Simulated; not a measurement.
Cs₃Bi (Fm-3m) from a database of computed structures (r2SCAN geometry), in the program:

```cif
data_structure
_symmetry_space_group_name_H-M 'Fm-3m'
_symmetry_Int_Tables_number 225
_cell_length_a 9.3610
_cell_length_b 9.3610
_cell_length_c 9.3610
_cell_angle_alpha 90.000
_cell_angle_beta 90.000
_cell_angle_gamma 90.000
_cell_volume 820.28
loop_
_atom_site_label
_atom_site_type_symbol
_atom_site_symmetry_multiplicity
_atom_site_Wyckoff_symbol
_atom_site_fract_x
_atom_site_fract_y
_atom_site_fract_z
_atom_site_occupancy
Cs1 Cs 8 c 0.25000 0.75000 0.75000 1
Cs2 Cs 4 b 0.50000 0.00000 0.00000 1
Bi1 Bi 4 a 0.00000 0.00000 0.00000 1
```

G0W0@r2SCAN with 771 empty bands, a screening cutoff of 140 eV and a 2×2×2 mesh (PAW, contour deformation) gives 0.962 eV over the mesh points, from an r2SCAN gap of 0.747 eV; it sums over 792 bands with 749 plane waves in the screening and a wave cutoff of 500 eV. No extrapolation in bands, cutoff or mesh was made for G0W0. No spin polarisation and no zero-point or thermal motion.

Q: Estimate the gap with potentials of the kind norm-conserving.

A: 0.969 eV (+0.007 eV), from a Kohn-Sham gap of 0.741 eV.

Q: Another run gave a Kohn-Sham gap of 0.747 eV and a G0W0 gap of 0.957 eV, summing over 1438 bands with 1411 plane waves in the screening and a wave cutoff of 500 eV. What was changed?

A: Empty bands 1417, screening cutoff 210 eV. The counts of bands and plane waves show it.

Spin-orbit coupling is left out; in compounds of Pb, Bi, Tl or Hg it can lower a gap by up to about 1 eV, split its edges or invert the bands.

Time and hardware: 3 timed runs behind this (inputs of 4 atoms) needed 1.9 to 17 min of wall time each, on 2 threads of Arm Neoverse V2. Launch command: `dft run input.yaml --threads 2 --pin off --max-ram 3686MiB --backend cpu --events-out ev --progress --plain --runs-dir out`. The hosts were shared, and the program was a development build.
